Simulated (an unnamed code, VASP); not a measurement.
**TlBr: VASP beside the unnamed code**

```xyz
2
Lattice="0.0000 3.4076 3.4076 3.4076 0.0000 3.4076 3.4076 3.4076 0.0000" Properties=species:S:1:pos:R:3 pbc="T T T"
Tl    0.0000    0.0000    0.0000
Br    3.4076    3.4076    3.4076
```

Change from the starting cell: volume scaled by 1.06, crystal datasets.

Alike in both runs: task electric field gradients; functional r2SCAN; k mesh 6 × 6 × 6; occupations fermi-dirac, width 0.02 eV; no spin polarisation.

```csv
,VASP,unnamed code
version,VASP 6.6.1,unnamed code
potentials or method,"VASP PAW PBE potentials, release 64 (Tl_d, Br), cutoff 520 eV","all-electron PAW with datasets made for the crystal, scalar-relativistic"
```

VASP gave:

* gap on the k mesh at the Fermi level (eV): 2.71
* pressure (GPa): -1.0
* Vzz of the field gradient on the site that differs most (V/Å²): 0.0

Question: Which values does the unnamed code return?

Answer: gap on the k mesh at the Fermi level (eV): 2.70; pressure (GPa): -1.0; Vzz of the field gradient on the site that differs most (V/Å²): 0.0.

The unnamed code ran all-electron here, so the differences hold the error of VASP's frozen core and of both bases. The unnamed code warned: «gradients_without_spin_orbit».

Caveats: the PAW data sets were made with another functional, which shifts forces and pressure a little (VASP); spin-orbit coupling is left out, which as a rule narrows the gap of such compounds by several tenths of an eV. A k mesh can miss the band edges.
